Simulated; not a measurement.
## LiF with Cl replacing F — gradients around a point defect

Defect: Cl replacing F, neutral cell, 54 atoms; a supercell of LiF (rock salt type, Fm-3m) built from an entry of the Crystallography Open Database (COD), with all atoms left at the host's positions.

Space group Fm-3m (No. 225); a = 12.0840 Å.

| site | Wyckoff | site symmetry | x | y | z |
| --- | --- | --- | --- | --- | --- |
| Li1 | 32f | .3m | 0.3333 | 0.8333 | 0.8333 |
| Li2 | 24e | 4m.m | 0.5000 | 0.0000 | 0.8333 |
| Li6 | 48h | m.m2 | 0.8333 | 0.1667 | 0.0000 |
| Li27 | 4a | m-3m | 0.0000 | 0.5000 | 0.5000 |
| Cl | 4b | m-3m | 0.5000 | 0.0000 | 0.0000 |
| F29 | 48i | m.m2 | 0.6667 | 0.1667 | 0.0000 |
| F32 | 32f | .3m | 0.8333 | 0.1667 | 0.1667 |
| F42 | 24e | 4m.m | 0.0000 | 0.5000 | 0.3333 |

One atom of each set is listed; the run and its k-mesh use a cell of 54 atoms with edges of 8.54, 8.54, 8.54 Å.

Method: Kohn–Sham DFT, PBE, plane waves and PAW, scalar-relativistic, 420 eV cutoff, Γ-centred 3×3×3 k-points, Fermi–Dirac smearing 0.01 eV.

Conventions: |V_zz| ≥ |V_yy| ≥ |V_xx|, η = (V_xx − V_yy)/V_zz, C_Q = eQV_zz/h.

Moments used: Q(35Cl) = -81.12 mb; Q(7Li) = -40.10 mb. A dash for C_Q marks nuclei without such a moment.

(1) What gradients do the nuclei at and around the defect feel?

Answers

(1) The run is not spin-polarised.

```csv
site,atoms alike,distance (Å),V_zz (10²¹ V/m²),η,C_Q (MHz)
Cl,1,0.00,0.00,–,0
Li2,6,2.01,0.054,0.00,-0.053
F29,12,2.85,-0.28,0.06,–
Li1,8,3.49,<0.005,–,≈0
F42,6,4.03,<0.005,–,–
Li6,12,4.50,<0.005,–,≈0
F32,8,4.93,<0.005,–,–
Li27,1,6.04,0.00,–,0
```

In the pure host every site is cubic and has no gradient, so all of these come from the defect and its images.

The impurity has 6 Li at 2.01 Å.

The defect repeats with the cell of 54 atoms, so it feels its images. Li6, F32 and Li27 lie about as near to a second image as to the first, so V_zz and η there (zeros too) aren't those beside a lone defect. The cell keeps the host's lattice, and with the defect in it the PBE pressure is 6 GPa. The neighbours have not yet relaxed around the defect (largest force 1.8 eV/Å), and relaxing can change the values around it severalfold.

Cost: the run behind this (54 atoms in its input) needed 15 s of wall time on one thread of AMD EPYC 9R45 (Zen 5). The command was `dft run input.yaml --threads 1 --pin off --max-ram 3072MiB --backend cpu --events-out ev --progress --plain --runs-dir out`. The machine was shared, and the program was a development build.
